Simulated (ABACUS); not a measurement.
Input of an ABACUS 3.10.1 run:

Contents of INPUT:

```
INPUT_PARAMETERS
suffix              TaSe2
calculation         scf
basis_type          pw
pseudo_dir          ./
symmetry            1
dft_functional      pbe
ecutwfc             87
pseudo_rcut         10
nspin               1
nbands              28
ks_solver           dav
smearing_method     fd
smearing_sigma      0.00367493
scf_thr             1e-08
scf_nmax            100
mixing_type         broyden
mixing_beta         0.7
cal_force           1
cal_stress          1
kpar                4
```

Contents of STRU:

```
ATOMIC_SPECIES
Ta 180.9479 Ta.upf
Se 78.9710 Se.upf

LATTICE_CONSTANT
1.8897261246

LATTICE_VECTORS
3.5098476785 0.0000000000 0.0000000000
-1.7549238393 3.0396172530 0.0000000000
0.0000000000 0.0000000000 6.5995988500

ATOMIC_POSITIONS
Direct

Ta
0.0
1
0.0000000000 0.0000000000 0.0000000000 1 1 1

Se
0.0
2
0.3333333333 0.6666666667 0.2466072700 1 1 1
0.6666666667 0.3333333333 0.7533927300 1 1 1
```

KPT

```
K_POINTS
0
Gamma
9 9 4 0 0 0
```

Potentials or basis: PseudoDojo NC SR 0.4.1 PBE standard, plane waves.

Run with:

```sh
$ OMP_NUM_THREADS=1 mpirun -np 4 abacus > log
```

(1) Estimate the largest force.

(2) Estimate the band gap on the k mesh.

(3) Predict the pressure.

## Answers

(1) 0.306 eV/Å.

(2) none (metal or under the smearing width).

(3) 1.3 GPa.

Caveat: this functional lacks dispersion, which binds the layers, so the pressure and a relaxed spacing across them are unreliable.

Run time: the PBE single point behind this (3 atoms in its input) took 35 s of wall time on 4 MPI ranks of Intel Xeon 6975P-C (Granite Rapids). The host was shared with other jobs.
